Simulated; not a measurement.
# HgS (F-43m): further runs

One crystal, HgS, is run at these levels: PBE, LDA; tasks: single point.

Program: an electronic-structure code. These are calculated values, not measurements. Logs are shortened: lines on timing, memory, paths and dates and some standing lists are left out, and cuts for length are marked.

## 1. The structure

The structure is cubic, space group F-43m (No. 216). Conventional cell: a = 5.852 Å, b = 5.852 Å, c = 5.852 Å, α = 90.00°, β = 90.00°, γ = 90.00°. Hg (site symmetry -43m) has 4 S at 2.53 Å as nearest neighbours. S (site symmetry -43m) has 4 Hg at 2.53 Å as nearest neighbours.

Measurements of this composition are mostly on another form, of space group No. 152.

## 2. Single point, PBE

File input.yaml:

```yaml
crystal:
  lattice:
    - [0.0, 2.92585, 2.92585]
    - [2.92585, 0.0, 2.92585]
    - [2.92585, 2.92585, 0.0]
  atoms:
    - { symbol: Hg, position: [0.0, 0.0, 0.0] }
    - { symbol: S, position: [0.75, 0.75, 0.75] }
kpoints:
  mp_grid: { grid: [8, 8, 8] }
scf:
  occupations: { method: gaussian, width: 0.021 }
hamiltonian:
  xc: pbe
  pseudopotentials: { kind: all_electron, lapw: { basis_error: 0.001 } }
output:
  forces: true
  stress: true
  eigenvalues: true
```

Potentials or basis: all-electron LAPW, scalar-relativistic.

Run with:

```bash
dft run input.yaml --threads 1 --pin off --max-ram 3072MiB --backend cpu --events-out ev --progress --plain --runs-dir out
```

The log of the run:

```text
Warning: RAYON_NUM_THREADS=1 ignored (pool sized by the plan → 1); use --threads N
LAPW: plane waves up to 8.080 Å⁻¹, error target 1.0e-3 eV per atom; small_component_spin mean_spin; S in spheres of 1.092 Å, 14 of its electrons in bands, Dirac shells []; Hg in spheres of 1.442 Å, 44 of its electrons in bands, Dirac shells [] (how accurate: hamiltonian.pseudopotentials.lapw.basis_error, Limitations)
Engine: dft, x86_64-unknown-linux-gnu
Pseudopotentials: kind: all_electron
Pseudopotential: Hg, LAPW, valence charge 44, lapw/all_electron/scalar/gaussian/Hg, Koelling and Harmon's equation, gaussian nucleus
Pseudopotential: S, LAPW, valence charge 14, lapw/all_electron/scalar/gaussian/S, Koelling and Harmon's equation, gaussian nucleus
Functional definition: PBE
  parameter kappa = 0.804
  parameter beta = 0.06672455060314922
  exchange = pbe_x(kappa = kappa, mu = beta*pi^2/3)
  correlation = pbe_c(beta = beta)
Crystal: 2 atoms, lattice volume = 50.094 Å³
Basis set: ecut = 248.73368100334866 eV, 459 PW (Γ), exchange–correlation at level 2
Bands: 35, of which v1, the nominal top of the filled ones, is band 29 counted from 1 (28 counted from 0)
Symmetry: 24 space group operations
Space group: F-43m (ITA 216), of the structure as read, at distance tolerance 3.7e-5 Å
k-points: 29 of 512 (time reversal used)
Non-local potential: Hg, projectors of the file, none
Non-local potential: S, projectors of the file, none
Initial density: superposition of atomic densities (chi_scale 0.1, normalization cell, long waves kept (reshape's long-wave potential 0.00 eV rms))
Initial wavefunctions: plane waves of lowest kinetic energy (no species holds an atomic orbital)
Functional: x = pbe(κ = 0.804, μ = 0.2195149727645171), c = pbe(β = 0.06672455060314922)
iter 1 solved again at ethr=1.92e-3 eV; its pass at ethr=1.00e-1 eV (dr2=1.11e0 eV) is discarded
SCF iter   1: F=—  HF=-544693.228692 eV  |F-HF|=—  |Δ(HF+E_count)|=         —  Δρ=3.37e-2  dr2=1.12e0  ethr=1.92e-3  ⟨swp⟩=2.0  Hψ=6306  notcnv=0
preconditioner: auto → none  [insulator: Δε(μ)=0.932 eV  Ē_g=12.774 eV  σ=0.021 eV  W_gap=0.67  n_scr=14 (ndim 8)  ℏωp=22.3 eV  f_vac=0.294  D(μ)=0.29/eV (n_scr^D=0)  ε∞_Penn≈4.0]
iter 2 solved again at ethr=1.26e-4 eV; its pass at ethr=1.92e-3 eV (dr2=7.28e-2 eV) is discarded
SCF iter   2: F=—  HF=-544692.848719 eV  |F-HF|=—  |Δ(HF+E_count)|=   3.80e-1  Δρ=1.14e-2  dr2=7.29e-2  ethr=1.26e-4  ⟨swp⟩=2.0  Hψ=5218  notcnv=0
SCF iter   3: F=—  HF=-544692.777182 eV  |F-HF|=—  |Δ(HF+E_count)|=   7.15e-2  Δρ=4.95e-3  dr2=9.07e-3  ethr=1.26e-4  ⟨swp⟩=3.0  Hψ=3211  notcnv=0
SCF iter   4: F=—  HF=-544692.776744 eV  |F-HF|=—  |Δ(HF+E_count)|=         —  Δρ=1.10e-3  dr2=4.73e-4  ethr=1.56e-5  ⟨swp⟩=2.0  Hψ=3094  notcnv=0
the basis was enlarged: its passes take 142.2 KiB over the memory plan, 1 of 1 planned eigensolver slots
SCF iter   5: F=—  HF=-544692.776427 eV  |F-HF|=—  |Δ(HF+E_count)|=   3.17e-4  Δρ=1.74e-4  dr2=9.17e-6  ethr=8.16e-7  ⟨swp⟩=2.0  Hψ=2927  notcnv=0
SCF iter   6: F=—  HF=-544692.776437 eV  |F-HF|=—  |Δ(HF+E_count)|=   1.06e-5  Δρ=2.73e-5  dr2=3.44e-7  ethr=1.58e-8  ⟨swp⟩=3.0  Hψ=3036  notcnv=0
SCF iter   7: F=-544692.776438 eV  HF=-544692.776438 eV  |F-HF|=6.08e-8  |Δ(HF+E_count)|=   4.76e-7  Δρ=7.58e-6  dr2=2.12e-8  ethr=5.93e-10  ⟨swp⟩=3.0  Hψ=3087  notcnv=0
SCF 1 converged in 7 iterations: F = -544692.776438 eV  dr2 = 2.12e-8
SCF converged after 7 iterations
Free energy (F): -544692.776438 eV
Harris-Foulkes:  -544692.776438 eV  (|F-HF|=6.08e-8)
Internal energy: -544692.776375 eV  (E = F + TS)
E sigma→0 (E₀):  -544692.776406 eV
Entropy (-TS):   -0.000063 eV (-0.032 meV/atom)
Fermi energy:    10.151996 eV
--- Per-component energies (eV) ---
  E_band       = -6168.091548
  E_kinetic    = 621642.144437
  E_xc         = -10833.968497
  E_electrostatic = -1155500.952314  (all electrons and nuclei)
  E_smearing   = -0.000063  (= −TS)
  E_closure    = 0.000000  (closes the sum)
  E_atoms      = -544688.254852  (free atoms, spherical and without spin; not in F)
  Σ components = -544692.776438   (vs F -544692.776438, Δ=0.00e0)
  Basis errors (estimates in eV, not in F): energy 4.5e-4 per atom: plane waves 4.2e-4 (2.4e-4 summed), levels above the bands 0.0e0, relativity 4.7e-8, radial functions 3.8e-5, core shells 6.4e-9; eigenvalues (radial functions only) 1.2e-6; not estimated: angular momenta, meshes, grids; target (lapw.basis_error) 1.0e-3; muffin-tin radii S 1.092 Å, Hg 1.442 Å
--- Forces (eV/Å), atoms counted from 1 ---
  atom   1  Hg     0.00000000    -0.00000000    -0.00000000
  atom   2  S     -0.00000000     0.00000000    -0.00000000
  max |Σ_I F_I| component: 4.63e-17 eV/Å
--- Stress (GPa, compression-positive) ---
        4.271547       0.000000       0.000000
        0.000000       4.271547       0.000000
        0.000000       0.000000       4.271547
  P = ⅓ Tr σ = 4.2715 GPa (42.715 kbar)
--- Band table (eV; the first three rows and the last of 29) ---
  k-point 0: bands = ["-334.3043", "-334.3043", "-334.3015", "-334.3015", "-334.3015", "-195.2914", "-140.0716", "-140.0716", "-140.0716", "-104.0792", "-82.0041", "-82.0041", "-82.0041", "-82.0025", "-82.0025", "-82.0025", "-82.0007", "-52.5495", "-52.5495", "-52.5495", "-3.1371", "3.0441", "3.0441", "3.0441", "3.9577", "3.9577", "9.7030", "10.1456", "10.1456", "10.1456", "16.1474", "16.1474", "16.1474", "20.1174", "21.5953"]
  k-point 1: bands = ["-334.3043", "-334.3043", "-334.3015", "-334.3015", "-334.3015", "-195.2914", "-140.0716", "-140.0716", "-140.0716", "-104.0792", "-82.0041", "-82.0041", "-82.0041", "-82.0025", "-82.0025", "-82.0025", "-82.0007", "-52.5496", "-52.5495", "-52.5495", "-3.0609", "3.0709", "3.0812", "3.0812", "3.9550", "3.9550", "8.6516", "9.9938", "9.9938", "10.9448", "15.7607", "16.3532", "16.3532", "21.0052", "21.0052"]
  k-point 2: bands = ["-334.3043", "-334.3043", "-334.3015", "-334.3015", "-334.3015", "-195.2914", "-140.0716", "-140.0716", "-140.0716", "-104.0792", "-82.0041", "-82.0041", "-82.0041", "-82.0025", "-82.0025", "-82.0025", "-82.0007", "-52.5499", "-52.5495", "-52.5495", "-2.8719", "3.1634", "3.1634", "3.2222", "3.9640", "3.9640", "7.2027", "9.6436", "9.6436", "11.5582", "15.7332", "16.7273", "16.7273", "20.6976", "20.6976"]
  k-point 28: bands = ["-334.3043", "-334.3043", "-334.3015", "-334.3015", "-334.3015", "-195.2914", "-140.0716", "-140.0716", "-140.0716", "-104.0792", "-82.0041", "-82.0041", "-82.0041", "-82.0025", "-82.0025", "-82.0025", "-82.0007", "-52.5501", "-52.5500", "-52.5498", "-2.4128", "3.3845", "3.5343", "3.8301", "3.8968", "4.7364", "4.9935", "7.3220", "7.8206", "13.9739", "15.4473", "16.9003", "18.0188", "20.7654", "22.7286"]
```

Wall time 24 s (1 thread of Intel Xeon at 2.50GHz (Skylake/Cascade Lake), shared host); peak memory 0.32 GiB.

What came out:

* Free energy: -544692.7764 eV
* Pressure: 4.3 GPa
* Band gap on the k mesh: none (metal or under the smearing width)

The run has no spin-orbit coupling, so splittings on Hg are missing.

## 3. Single point, LDA

Changes to input.yaml since step 2:

```diff
@@ -11,5 +11,5 @@
 scf:
-  occupations: { method: gaussian, width: 0.021 }
+  occupations: { method: gaussian, width: 0.1 }
 hamiltonian:
-  xc: pbe
+  xc: lda
   pseudopotentials: { kind: all_electron, lapw: { basis_error: 0.001 } }
```

Potentials or basis: all-electron LAPW, scalar-relativistic.

Run with:

```bash
dft run input.yaml --threads 1 --pin off --max-ram 3072MiB --backend cpu --events-out ev --progress --plain --runs-dir out
```

The log of the run:

```text
Warning: RAYON_NUM_THREADS=1 ignored (pool sized by the plan → 1); use --threads N
LAPW: plane waves up to 8.090 Å⁻¹, error target 1.0e-3 eV per atom; small_component_spin mean_spin; S in spheres of 1.093 Å, 14 of its electrons in bands, Dirac shells []; Hg in spheres of 1.441 Å, 44 of its electrons in bands, Dirac shells [] (how accurate: hamiltonian.pseudopotentials.lapw.basis_error, Limitations)
[... 55 lines left out ...]
  P = ⅓ Tr σ = -1.2862 GPa (-12.862 kbar)
--- Band table (eV; the first three rows and the last of 29) ---
  k-point 0: bands = ["-334.3700", "-334.3700", "-334.3671", "-334.3671", "-334.3671", "-194.6345", "-140.3398", "-140.3398", "-140.3398", "-104.5614", "-82.5672", "-82.5672", "-82.5672", "-82.5656", "-82.5656", "-82.5656", "-82.5638", "-52.8930", "-52.8930", "-52.8930", "-3.4227", "2.7184", "2.7184", "2.7184", "3.6347", "3.6347", "9.1920", "9.8582", "9.8582", "9.8582", "15.6999", "15.6999", "15.6999", "19.4454", "21.2569"]
  k-point 1: bands = ["-334.3700", "-334.3700", "-334.3671", "-334.3671", "-334.3671", "-194.6345", "-140.3398", "-140.3398", "-140.3398", "-104.5614", "-82.5672", "-82.5672", "-82.5672", "-82.5656", "-82.5656", "-82.5656", "-82.5638", "-52.8932", "-52.8930", "-52.8930", "-3.3437", "2.7403", "2.7558", "2.7558", "3.6317", "3.6317", "8.2572", "9.7033", "9.7033", "10.5334", "15.2760", "15.9086", "15.9086", "20.3894", "20.6086"]
  k-point 2: bands = ["-334.3700", "-334.3700", "-334.3671", "-334.3671", "-334.3671", "-194.6345", "-140.3398", "-140.3398", "-140.3398", "-104.5614", "-82.5672", "-82.5672", "-82.5672", "-82.5656", "-82.5656", "-82.5656", "-82.5638", "-52.8935", "-52.8931", "-52.8931", "-3.1474", "2.8381", "2.8381", "2.8801", "3.6402", "3.6402", "6.8339", "9.3472", "9.3472", "11.1004", "15.2262", "16.2871", "16.2871", "20.1903", "20.2866"]
  k-point 28: bands = ["-334.3700", "-334.3700", "-334.3671", "-334.3671", "-334.3671", "-194.6345", "-140.3398", "-140.3398", "-140.3398", "-104.5614", "-82.5672", "-82.5672", "-82.5672", "-82.5656", "-82.5656", "-82.5656", "-82.5638", "-52.8937", "-52.8936", "-52.8934", "-2.6691", "3.0527", "3.2063", "3.4943", "3.5697", "4.4208", "4.6112", "6.9672", "7.4842", "13.5810", "14.9685", "16.4006", "17.4585", "20.2802", "22.2580"]
```

Run time: 27 s. Hardware: 1 thread of Intel Xeon at 2.50GHz (Skylake/Cascade Lake), shared host; peak memory 0.32 GiB.

What came out:

```yaml
Free_energy: -544369.5750 eV
Pressure: -1.3 GPa
Band_gap_on_the_k_mesh: none (metal or under the smearing width)
```

## 4. Single point, PBE

Changes to input.yaml since step 3:

```diff
@@ -11,5 +11,5 @@
 scf:
-  occupations: { method: gaussian, width: 0.1 }
+  occupations: { method: gaussian, width: 0.023 }
 hamiltonian:
-  xc: lda
+  xc: pbe
   pseudopotentials: { kind: all_electron, lapw: { basis_error: 0.001 } }
```

Run with:

```bash
dft run input.yaml --threads 1 --pin off --max-ram 3072MiB --backend cpu --events-out ev --progress --plain --runs-dir out
```

Run time: 22 s. Hardware: 1 thread of Intel Xeon at 2.50GHz (Skylake/Cascade Lake), shared host; peak memory 0.32 GiB.

The run converged. Its results:

| Property | Result |
| --- | --- |
| Free energy | -544692.7764 eV |
| Pressure | 4.3 GPa |
| Band gap on the k mesh | none (metal or under the smearing width) |

Levels at points of the mesh, in eV from the Fermi level:
```tsv
k point	band 26	band 27	band 28	band 29	band 30	band 31	band 32	band 33
(0.00, 0.00, 0.00)	-6.19	-0.45	-0.01	-0.01	-0.01	5.99	5.99	5.99
(0.00, 0.00, -0.50)	-5.79	-5.52	-0.99	-0.99	1.60	6.74	6.74	6.92
(0.00, -0.50, -0.50)	-5.76	-4.87	-2.34	-2.34	3.23	3.42	8.50	10.24
```

## 5. Summary

```csv
level,smearing,gap on the mesh (eV),pressure (GPa)
PBE,gaussian 0.021 eV,none,4.3
LDA,gaussian 0.1 eV,none,-1.3
PBE,gaussian 0.023 eV,none,4.3
```

Alike in all rows: task single point; potentials or basis all-electron LAPW, scalar-relativistic; no spin polarisation; cell as given; k mesh 8 × 8 × 8; cutoff (eV) 249; basis error allowed 0.001 eV/atom.

Every run on the cell as given and a fine mesh finds a metal. The pressure there spans -1.3 GPa (LDA) to 4.3 GPa (PBE); a positive pressure means that this level wants a larger cell, a negative one a smaller.

Compare energies only between runs with the same functional and basis.
